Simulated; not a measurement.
**SnP: response to equal strain of all cell vectors**

A series on SnP: equal strain of all cell vectors, -3 to +3 %; the shape is held and the atoms relax. Wanted: energy, stress and any gap along the series.

Program: an electronic-structure code. Level of theory: DFT PBE, scalar-relativistic, plane waves, PAW. These are calculated values, not measurements.

2 further runs of the same task are left out: 2 set aside as unsound or not needed.

## Step 1: The structure to begin with

The structure is cubic, space group Fm-3m (No. 225). Conventional cell: a = 5.591 Å, b = 5.591 Å, c = 5.591 Å, α = 90.00°, β = 90.00°, γ = 90.00°. Sn (site symmetry m-3m) is surrounded by 6 P at 2.80 Å. P (site symmetry m-3m) is surrounded by 6 Sn at 2.80 Å.

As a file:

```
CELL_PARAMETERS angstrom
2.79565 2.79565 0.00000
-2.79565 2.79565 0.00000
0.00000 0.00000 5.59129
ATOMIC_POSITIONS crystal
Sn 0.50000 0.50000 0.00000
Sn 0.00000 0.00000 0.50000
P 0.00000 0.00000 0.00000
P 0.50000 0.50000 0.50000
```

It goes back to an entry of the Materials Project, which need not be the stable form.

## Step 2: Zero strain

The input, input.yaml:

```yaml
crystal:
  lattice:
    - [2.7956461802, 2.7956461802, 0.0]
    - [-2.7956461802, 2.7956461802, 0.0]
    - [0.0, 0.0, 5.5912923604]
  atoms:
    - { symbol: Sn, position: [0.5, 0.5, 0.0] }
    - { symbol: Sn, position: [0.0, 0.0, 0.5] }
    - { symbol: P, position: [0.0, 0.0, 0.0] }
    - { symbol: P, position: [0.5, 0.5, 0.5] }
basis:
  ecutwfc: 420
kpoints:
  mp_grid: { grid: [10, 10, 8] }
hamiltonian:
  xc: pbe
scf:
  occupations: { method: gaussian, width: 0.1 }
output:
  forces: true
  stress: true
  eigenvalues: true
```

Log (excerpt; [...] marks lines left out):

```text
Warning: RAYON_NUM_THREADS=1 ignored (pool sized by the plan → 1); use --threads N
[...]
Pseudopotentials: kind: paw
Pseudopotential: Sn, paw, valence charge 14, recommended cutoff 420 eV (normal), Sn.paw
Pseudopotential: P, paw, valence charge 5, recommended cutoff 420 eV (normal), P.paw
Functional definition: PBE
[...]
Crystal: 4 atoms, lattice volume = 87.399 Å³
Basis set: ecut = 420 eV, 1715 PW (Γ), exchange–correlation on 54×54×80 points (8 copies of the dense FFT grid, shifted against one another)
Bands: 23, of which v1, the nominal top of the filled ones, is band 19 counted from 1 (18 counted from 0)
Symmetry: 32 space group operations
Space group: Fm-3m (ITA 225), of the structure as read, at distance tolerance 4.4e-5 Å
k-points: 105 of 800
[...]
SCF iter   1: F=—  HF=-13559.864642 eV  |F-HF|=—  |Δ(HF+E_count)|=         —  Δρ=1.17e-3  dr2=1.40e-3  ethr=1.77e-3  ⟨swp⟩=7.3  Hψ=12712  notcnv=0
[...]
SCF iter   6: F=-13559.862638 eV  HF=-13559.862638 eV  |F-HF|=2.66e-10  |Δ(HF+E_count)|=   7.65e-9  Δρ=2.83e-6  dr2=6.49e-9  ethr=2.63e-10  ⟨swp⟩=6.5  Hψ=14384  notcnv=0
[...]
SCF converged after 6 iterations
Free energy (F): -13559.862638 eV
[...]
E sigma→0 (E₀):  -13559.859879 eV
Entropy (-TS):   -0.005518 eV (-1.380 meV/atom)
Fermi energy:    10.097213 eV
[...]
--- Forces (eV/Å), atoms counted from 1 ---
  atom   1  Sn    -0.00000000     0.00000000     0.00000000
  atom   2  Sn    -0.00000000     0.00000000    -0.00000000
  atom   3  P      0.00000000     0.00000000     0.00000000
  atom   4  P      0.00000000     0.00000000     0.00000000
[...]
--- Stress (GPa, compression-positive) ---
        0.066414      -0.000000       0.000000
        0.000000       0.066414       0.000000
        0.000000       0.000000       0.171069
  P = ⅓ Tr σ = 0.1013 GPa (1.013 kbar)
--- Band table (eV; the first three rows and the last of 105) ---
  k-point 0: bands = ["-11.5907", "-11.5514", "-11.5396", "-11.5368", "-11.5346", "-11.5326", "-11.5326", "-11.5218", "-11.4910", "-11.4910", "-2.9957", "-0.0050", "4.0583", "4.7776", "6.6129", "6.6129", "8.1195", "8.7580", "8.7580", "8.7658", "12.6162", "15.7853", "15.7909"]
[...]
```

Wall time 11 s (1 thread of an Arm CPU, shared host); peak memory 0.43 GiB.

This 4-atom setting of the relaxed crystal is the reference for all strained cells.

## Step 3: The cell strained by -1.0 %

input.yaml, as its differences from that of step 2:

```diff
@@ -2,5 +2,5 @@
   lattice:
-    - [2.7956461802, 2.7956461802, 0.0]
-    - [-2.7956461802, 2.7956461802, 0.0]
-    - [0.0, 0.0, 5.5912923604]
+    - [2.7676897184, 2.7676897184, 0.0]
+    - [-2.7676897184, 2.7676897184, 0.0]
+    - [0.0, 0.0, 5.5353794368]
   atoms:
```

Log (excerpt; [...] marks lines left out):

```text
Warning: RAYON_NUM_THREADS=1 ignored (pool sized by the plan → 1); use --threads N
[...]
[... 4 set-up lines as earlier in the session ...]
[...]
Crystal: 4 atoms, lattice volume = 84.803 Å³
Basis set: ecut = 420 eV, 1675 PW (Γ), exchange–correlation on 54×54×80 points (8 copies of the dense FFT grid, shifted against one another)
Bands: 23, of which v1, the nominal top of the filled ones, is band 19 counted from 1 (18 counted from 0)
[... 2 set-up lines as earlier in the session ...]
k-points: 105 of 800
[...]
SCF iter   1: F=—  HF=-13559.843973 eV  |F-HF|=—  |Δ(HF+E_count)|=         —  Δρ=1.14e-3  dr2=1.15e-3  ethr=1.77e-3  ⟨swp⟩=7.3  Hψ=12732  notcnv=0
[...]
SCF iter   6: F=-13559.841916 eV  HF=-13559.841916 eV  |F-HF|=9.05e-9  |Δ(HF+E_count)|=   4.41e-8  Δρ=4.54e-6  dr2=1.31e-8  ethr=2.63e-10  ⟨swp⟩=8.3  Hψ=13751  notcnv=0
[...]
SCF converged after 6 iterations
Free energy (F): -13559.841916 eV
[...]
E sigma→0 (E₀):  -13559.838926 eV
Entropy (-TS):   -0.005981 eV (-1.495 meV/atom)
Fermi energy:    10.582640 eV
[...]
--- Forces (eV/Å), atoms counted from 1 ---
  atom   1  Sn    -0.00000000    -0.00000000     0.00000000
  atom   2  Sn     0.00000000    -0.00000000    -0.00000000
  atom   3  P     -0.00000000     0.00000000     0.00000000
  atom   4  P     -0.00000000     0.00000000     0.00000000
[...]
--- Stress (GPa, compression-positive) ---
        2.475771      -0.000000       0.000000
        0.000000       2.475771       0.000000
        0.000000       0.000000       2.610806
  P = ⅓ Tr σ = 2.5208 GPa (25.208 kbar)
--- Band table (eV; the first three rows and the last of 105) ---
[... band rows left out ...]
[...]
```

It took 11 s on 1 thread of an Arm CPU, shared host; peak memory 0.43 GiB.

The cell is held at each strain. Atoms start from the nearest strain of the same sign that is done. Symmetry fixes all atoms here, so a single point is enough.

## Step 4: Strain +1.0 %

input.yaml, as its differences from that of step 3:

```diff
@@ -2,5 +2,5 @@
   lattice:
-    - [2.7676897184, 2.7676897184, 0.0]
-    - [-2.7676897184, 2.7676897184, 0.0]
-    - [0.0, 0.0, 5.5353794368]
+    - [2.823602642, 2.823602642, 0.0]
+    - [-2.823602642, 2.823602642, 0.0]
+    - [0.0, 0.0, 5.647205284]
   atoms:
```

Log (excerpt; [...] marks lines left out):

```text
Warning: RAYON_NUM_THREADS=1 ignored (pool sized by the plan → 1); use --threads N
[...]
[... 4 set-up lines as earlier in the session ...]
[...]
Crystal: 4 atoms, lattice volume = 90.047 Å³
Basis set: ecut = 420 eV, 1787 PW (Γ), exchange–correlation on 54×54×80 points (8 copies of the dense FFT grid, shifted against one another)
Bands: 23, of which v1, the nominal top of the filled ones, is band 19 counted from 1 (18 counted from 0)
[... 1 set-up line as earlier in the session ...]
Space group: Fm-3m (ITA 225), of the structure as read, at distance tolerance 4.5e-5 Å
k-points: 105 of 800
[...]
SCF iter   1: F=—  HF=-13559.848590 eV  |F-HF|=—  |Δ(HF+E_count)|=         —  Δρ=1.21e-3  dr2=1.68e-3  ethr=1.77e-3  ⟨swp⟩=7.2  Hψ=12619  notcnv=0
[...]
SCF iter   6: F=-13559.846565 eV  HF=-13559.846566 eV  |F-HF|=5.27e-8  |Δ(HF+E_count)|=   1.94e-7  Δρ=8.63e-6  dr2=5.66e-8  ethr=2.63e-10  ⟨swp⟩=8.0  Hψ=12539  notcnv=0
[...]
SCF converged after 6 iterations
Free energy (F): -13559.846565 eV
[...]
E sigma→0 (E₀):  -13559.843845 eV
Entropy (-TS):   -0.005441 eV (-1.360 meV/atom)
Fermi energy:    9.631479 eV
[...]
--- Forces (eV/Å), atoms counted from 1 ---
  atom   1  Sn     0.00000000    -0.00000000     0.00000000
  atom   2  Sn    -0.00000000    -0.00000000     0.00000000
  atom   3  P      0.00000000    -0.00000000     0.00000000
  atom   4  P      0.00000000     0.00000000     0.00000000
[...]
--- Stress (GPa, compression-positive) ---
       -2.012110      -0.000000       0.000000
       -0.000000      -2.012110       0.000000
        0.000000       0.000000      -1.930258
  P = ⅓ Tr σ = -1.9848 GPa (-19.848 kbar)
--- Band table (eV; the first three rows and the last of 105) ---
[... band rows left out ...]
[...]
```

Wall time 11 s (1 thread of an Arm CPU, shared host); peak memory 0.44 GiB.

## Step 5: Strain -2.0 %

input.yaml, as its differences from that of step 4:

```diff
@@ -2,5 +2,5 @@
   lattice:
-    - [2.823602642, 2.823602642, 0.0]
-    - [-2.823602642, 2.823602642, 0.0]
-    - [0.0, 0.0, 5.647205284]
+    - [2.7397332566, 2.7397332566, 0.0]
+    - [-2.7397332566, 2.7397332566, 0.0]
+    - [0.0, 0.0, 5.4794665132]
   atoms:
```

Log (excerpt; [...] marks lines left out):

```text
Warning: RAYON_NUM_THREADS=1 ignored (pool sized by the plan → 1); use --threads N
[...]
[... 4 set-up lines as earlier in the session ...]
[...]
Crystal: 4 atoms, lattice volume = 82.259 Å³
Basis set: ecut = 420 eV, 1611 PW (Γ), exchange–correlation on 54×54×80 points (8 copies of the dense FFT grid, shifted against one another)
Bands: 23, of which v1, the nominal top of the filled ones, is band 19 counted from 1 (18 counted from 0)
[... 1 set-up line as earlier in the session ...]
Space group: Fm-3m (ITA 225), of the structure as read, at distance tolerance 4.3e-5 Å
k-points: 105 of 800
[...]
SCF iter   1: F=—  HF=-13559.782611 eV  |F-HF|=—  |Δ(HF+E_count)|=         —  Δρ=1.11e-3  dr2=9.78e-4  ethr=1.77e-3  ⟨swp⟩=7.4  Hψ=12810  notcnv=0
[...]
SCF iter   6: F=-13559.780604 eV  HF=-13559.780604 eV  |F-HF|=8.39e-10  |Δ(HF+E_count)|=   1.04e-7  Δρ=2.53e-6  dr2=4.52e-9  ethr=2.63e-10  ⟨swp⟩=8.2  Hψ=13636  notcnv=0
[...]
SCF converged after 6 iterations
Free energy (F): -13559.780604 eV
[...]
E sigma→0 (E₀):  -13559.777185 eV
Entropy (-TS):   -0.006839 eV (-1.710 meV/atom)
Fermi energy:    11.092127 eV
[...]
--- Forces (eV/Å), atoms counted from 1 ---
  atom   1  Sn     0.00000000    -0.00000000     0.00000000
  atom   2  Sn     0.00000000    -0.00000000    -0.00000000
  atom   3  P     -0.00000000     0.00000000     0.00000000
  atom   4  P      0.00000000     0.00000000     0.00000000
[...]
--- Stress (GPa, compression-positive) ---
        5.206097       0.000000       0.000000
        0.000000       5.206097       0.000000
        0.000000       0.000000       5.387127
  P = ⅓ Tr σ = 5.2664 GPa (52.664 kbar)
--- Band table (eV; the first three rows and the last of 105) ---
[... band rows left out ...]
[...]
```

It took 9.9 s on 1 thread of an Arm CPU, shared host; peak memory 0.43 GiB.

## Step 6: Strain +2.0 %

input.yaml, as its differences from that of step 5:

```diff
@@ -2,5 +2,5 @@
   lattice:
-    - [2.7397332566, 2.7397332566, 0.0]
-    - [-2.7397332566, 2.7397332566, 0.0]
-    - [0.0, 0.0, 5.4794665132]
+    - [2.8515591038, 2.8515591038, 0.0]
+    - [-2.8515591038, 2.8515591038, 0.0]
+    - [0.0, 0.0, 5.7031182077]
   atoms:
```

Log (excerpt; [...] marks lines left out):

```text
Warning: RAYON_NUM_THREADS=1 ignored (pool sized by the plan → 1); use --threads N
[...]
[... 4 set-up lines as earlier in the session ...]
[...]
Crystal: 4 atoms, lattice volume = 92.749 Å³
Basis set: ecut = 420 eV, 1827 PW (Γ), exchange–correlation on 54×54×80 points (8 copies of the dense FFT grid, shifted against one another)
Bands: 23, of which v1, the nominal top of the filled ones, is band 19 counted from 1 (18 counted from 0)
[... 2 set-up lines as earlier in the session ...]
k-points: 105 of 800
[...]
SCF iter   1: F=—  HF=-13559.799661 eV  |F-HF|=—  |Δ(HF+E_count)|=         —  Δρ=1.12e-3  dr2=1.81e-3  ethr=1.77e-3  ⟨swp⟩=7.3  Hψ=12605  notcnv=0
[...]
SCF iter   6: F=-13559.797646 eV  HF=-13559.797646 eV  |F-HF|=3.79e-8  |Δ(HF+E_count)|=   1.17e-7  Δρ=7.14e-6  dr2=5.19e-8  ethr=2.63e-10  ⟨swp⟩=8.5  Hψ=13377  notcnv=0
[...]
SCF converged after 6 iterations
Free energy (F): -13559.797646 eV
[...]
E sigma→0 (E₀):  -13559.794870 eV
Entropy (-TS):   -0.005551 eV (-1.388 meV/atom)
Fermi energy:    9.182987 eV
[...]
--- Forces (eV/Å), atoms counted from 1 ---
  atom   1  Sn     0.00000000    -0.00000000    -0.00000000
  atom   2  Sn     0.00000000    -0.00000000    -0.00000000
  atom   3  P      0.00000000    -0.00000000     0.00000000
  atom   4  P      0.00000000    -0.00000000     0.00000000
[...]
--- Stress (GPa, compression-positive) ---
       -3.786480       0.000000      -0.000000
       -0.000000      -3.786480       0.000000
       -0.000000       0.000000      -3.722506
  P = ⅓ Tr σ = -3.7652 GPa (-37.652 kbar)
--- Band table (eV; the first three rows and the last of 105) ---
[... band rows left out ...]
[...]
```

It took 12 s on 1 thread of an Arm CPU, shared host; peak memory 0.44 GiB.

## Step 7: At -3.0 %

input.yaml, as its differences from that of step 6:

```diff
@@ -2,5 +2,5 @@
   lattice:
-    - [2.8515591038, 2.8515591038, 0.0]
-    - [-2.8515591038, 2.8515591038, 0.0]
-    - [0.0, 0.0, 5.7031182077]
+    - [2.7117767948, 2.7117767948, 0.0]
+    - [-2.7117767948, 2.7117767948, 0.0]
+    - [0.0, 0.0, 5.4235535896]
   atoms:
```

Log (excerpt; [...] marks lines left out):

```text
Warning: RAYON_NUM_THREADS=1 ignored (pool sized by the plan → 1); use --threads N
[...]
[... 4 set-up lines as earlier in the session ...]
[...]
Crystal: 4 atoms, lattice volume = 79.767 Å³
Basis set: ecut = 420 eV, 1539 PW (Γ), exchange–correlation on 54×54×80 points (8 copies of the dense FFT grid, shifted against one another)
Bands: 23, of which v1, the nominal top of the filled ones, is band 19 counted from 1 (18 counted from 0)
[... 2 set-up lines as earlier in the session ...]
k-points: 105 of 800
[...]
SCF iter   1: F=—  HF=-13559.676739 eV  |F-HF|=—  |Δ(HF+E_count)|=         —  Δρ=1.09e-3  dr2=8.34e-4  ethr=1.77e-3  ⟨swp⟩=7.4  Hψ=12855  notcnv=0
[...]
SCF iter   6: F=-13559.674748 eV  HF=-13559.674748 eV  |F-HF|=2.10e-8  |Δ(HF+E_count)|=   3.34e-7  Δρ=5.65e-6  dr2=2.34e-8  ethr=2.63e-10  ⟨swp⟩=6.7  Hψ=14147  notcnv=0
[...]
SCF converged after 6 iterations
Free energy (F): -13559.674748 eV
[...]
E sigma→0 (E₀):  -13559.671203 eV
Entropy (-TS):   -0.007090 eV (-1.772 meV/atom)
Fermi energy:    11.617434 eV
[...]
--- Forces (eV/Å), atoms counted from 1 ---
  atom   1  Sn     0.00000000     0.00000000     0.00000000
  atom   2  Sn     0.00000000     0.00000000    -0.00000000
  atom   3  P      0.00000000     0.00000000     0.00000000
  atom   4  P      0.00000000     0.00000000     0.00000000
[...]
--- Stress (GPa, compression-positive) ---
        8.369617      -0.000000       0.000000
        0.000000       8.369617       0.000000
        0.000000       0.000000       8.590600
  P = ⅓ Tr σ = 8.4433 GPa (84.433 kbar)
--- Band table (eV; the first three rows and the last of 105) ---
[... band rows left out ...]
[...]
```

Run time: 10 s. Hardware: 1 thread of an Arm CPU, shared host; peak memory 0.42 GiB.

## Step 8: The cell strained by +3.0 %

input.yaml, as its differences from that of step 7:

```diff
@@ -2,5 +2,5 @@
   lattice:
-    - [2.7117767948, 2.7117767948, 0.0]
-    - [-2.7117767948, 2.7117767948, 0.0]
-    - [0.0, 0.0, 5.4235535896]
+    - [2.8795155656, 2.8795155656, 0.0]
+    - [-2.8795155656, 2.8795155656, 0.0]
+    - [0.0, 0.0, 5.7590311313]
   atoms:
```

Log (excerpt; [...] marks lines left out):

```text
Warning: RAYON_NUM_THREADS=1 ignored (pool sized by the plan → 1); use --threads N
[...]
[... 4 set-up lines as earlier in the session ...]
[...]
Crystal: 4 atoms, lattice volume = 95.503 Å³
Basis set: ecut = 420 eV, 1875 PW (Γ), exchange–correlation on 60×60×80 points (8 copies of the dense FFT grid, shifted against one another)
Bands: 23, of which v1, the nominal top of the filled ones, is band 19 counted from 1 (18 counted from 0)
[... 1 set-up line as earlier in the session ...]
Space group: Fm-3m (ITA 225), of the structure as read, at distance tolerance 4.6e-5 Å
k-points: 105 of 800
[...]
SCF iter   1: F=—  HF=-13559.721802 eV  |F-HF|=—  |Δ(HF+E_count)|=         —  Δρ=1.15e-3  dr2=2.02e-3  ethr=1.77e-3  ⟨swp⟩=7.2  Hψ=12536  notcnv=0
[...]
SCF iter   6: F=-13559.719533 eV  HF=-13559.719533 eV  |F-HF|=2.89e-8  |Δ(HF+E_count)|=   8.39e-8  Δρ=6.78e-6  dr2=5.04e-8  ethr=2.63e-10  ⟨swp⟩=6.6  Hψ=14704  notcnv=0
[...]
SCF converged after 6 iterations
Free energy (F): -13559.719533 eV
[...]
E sigma→0 (E₀):  -13559.716602 eV
Entropy (-TS):   -0.005862 eV (-1.466 meV/atom)
Fermi energy:    8.750226 eV
[...]
--- Forces (eV/Å), atoms counted from 1 ---
  atom   1  Sn    -0.00000000    -0.00000000     0.00000000
  atom   2  Sn    -0.00000000    -0.00000000     0.00000000
  atom   3  P      0.00000000     0.00000000     0.00000000
  atom   4  P      0.00000000     0.00000000     0.00000000
[...]
--- Stress (GPa, compression-positive) ---
       -5.291230      -0.000000       0.000000
        0.000000      -5.291230       0.000000
        0.000000       0.000000      -5.238862
  P = ⅓ Tr σ = -5.2738 GPa (-52.738 kbar)
--- Band table (eV; the first three rows and the last of 105) ---
[... band rows left out ...]
[...]
```

Run time: 13 s. Hardware: 1 thread of an Arm CPU, shared host; peak memory 0.45 GiB.

## Step 9: All strains together

| strain (%) | ΔE (meV/atom) | a (Å) | b (Å) | c (Å) | σxx | σyy | σzz |
| --- | --- | --- | --- | --- | --- | --- | --- |
| -3.0 | 47.2 | 3.835 | 3.835 | 5.424 | 8.37 | 8.37 | 8.59 |
| -2.0 | 20.7 | 3.875 | 3.875 | 5.479 | 5.21 | 5.21 | 5.39 |
| -1.0 | 5.2 | 3.914 | 3.914 | 5.535 | 2.48 | 2.48 | 2.61 |
| +0.0 | 0.0 | 3.954 | 3.954 | 5.591 | 0.07 | 0.07 | 0.17 |
| +1.0 | 4.0 | 3.993 | 3.993 | 5.647 | -2.01 | -2.01 | -1.93 |
| +2.0 | 16.3 | 4.033 | 4.033 | 5.703 | -3.79 | -3.79 | -3.72 |
| +3.0 | 35.8 | 4.072 | 4.072 | 5.759 | -5.29 | -5.29 | -5.24 |

ΔE is over the unstrained cell. Stress in GPa, positive in compression, on the Cartesian axes of the input. 

## Step 10: What came out

| quantity | value |
| --- | --- |
| largest energy cost | 47.2 meV/atom at -3.0 % |
| (1/V) d²E/dε² at zero strain, cubic fit | 676 GPa |

In words: The curvature of the energy, 676 GPa, is nine times the bulk modulus at fixed shape. Compression by 3 % costs 47.2 meV/atom and stretching 35.8. On this cell's mesh the unstrained reference holds a stress of up to 0.17 GPa.
